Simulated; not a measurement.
# MnZn (Pm-3m): electronic heat capacity from the density of states

Level of theory: DFT r2SCAN, scalar-relativistic, plane waves, PAW.

Plane waves to 500 eV, a k mesh through Γ of 14×14×14 on the computed 2-atom cell and Gaussian smearing (0.10 eV); collinear spin from starting moments 4.25 0 μB.

Relaxed cell: Pm-3m, a = 3.065 Å, b = 3.065 Å, c = 3.065 Å, α = 90.00°, β = 90.00°, γ = 90.00°, 2 atoms in the primitive cell. Whether it is the stable form of this composition wasn't checked.

The density of states at the Fermi level is 0.943 states/eV in the cell of 2 atoms (1 formula unit; both spins, tetrahedra on a 21×21×21 mesh). The run ends with a moment of 3.83 μB a cell (largest on a site 3.86 μB), and the figure is for this state; a paramagnetic sample can have a quite different one. Another magnetic order, if the compound takes it, can change N(E_F) and the shape of the cell a good deal.

**Question.** What Sommerfeld coefficient does this give?

**Answer.** Per formula unit N(E_F) = 0.943 states/eV. γ = (π²/3) k_B² N(E_F) N_A = 2.357 mJ/(mol K²) per state/eV, so γ = 2.2 mJ/(mol K²), a mole of formula units. This is the bare band result: a measured γ of the same phase and magnetic order is as a rule larger by a factor 1 + λ from phonons and spin fluctuations. N(E_F) at one energy is sensitive to the mesh where the density of states has sharp peaks.

The state reached may not be the lowest one. Only parallel moments were tried here.

Only this magnetic start was tried.

Cost: 1 run of about 0.84 core-minutes, on Arm Neoverse V1 (shared hosts).